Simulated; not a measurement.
# CuCl2 under changes of volume

One of the cells (29.413 Å³/atom); the others are scaled copies at fixed shape and fractional positions:

```
Cu Cl
1.0
     4.52065    0.00000    0.00000
     0.00000    4.52065    0.00000
     0.00000    0.00000    4.31771
Cu Cl
1 2
Direct
  0.00000 0.00000 0.00000
  0.00000 0.50000 0.00000
  0.50000 0.00000 0.00000
```

Measurements of this composition are mostly on another form, of space group No. 12.

```yaml
Program: an electronic-structure code
Functional: r2SCAN
Potentials_or_basis: built-in PAW
Cutoff: "500 eV (not typed: the program's choice for these potentials)"
k_mesh: 6 × 6 × 6
Occupations: fermi-dirac, width 0.05 eV
Spin: no spin polarisation
```

| volume (Å³/atom) | energy over the lowest point (meV/atom) | pressure (GPa) |
| --- | --- | --- |
| 27.648 | ? | ? |
| 28.236 | 1.18 | 0.8 |
| 28.824 | 0.00 | -0.1 |
| 29.413 | 1.70 | -0.8 |
| 30.001 | 5.96 | -1.5 |
| 30.589 | 12.48 | -2.0 |
| 31.177 | 21.01 | -2.5 |

Task: What does the run at 27.648 Å³/atom give?

Result: Energy over the lowest point 5.60 meV/atom; pressure 1.7 GPa.

Worked out: A Birch-Murnaghan fit of order 3 (a polynomial in V^(-2/3)) to the other rows has its minimum at 28.76 Å³/atom with B0 = V·E''(V) = 39 GPa and B' = 4.9 at fixed shape and positions, which overstates the stiffness. It gives 5.61 meV/atom at 27.648 Å³/atom, against the run's 5.60, and -dE/dV = 1.7 GPa, against 1.7.

Energies are extrapolated to zero smearing.

Caveats: an odd number of electrons without spin polarisation forces a metal; a magnetic or distorted state may lie lower; the run has no spin polarisation; the PAW data sets come from PBE, with cores solved anew for the run's functional, which leaves a small shift of forces and pressure.

Timing: 7 timed runs behind this (r2SCAN single point; inputs of 3 atoms) took 8.8 to 14 s of wall time each (median 12 s), on one thread of Intel Xeon at 2.3 GHz. Launch command: `dft run input.yaml --threads 1 --pin off --max-ram 3584MiB --backend cpu --events-out ev --progress --plain --runs-dir out`. The hosts were shared with other jobs. The program was a development build.
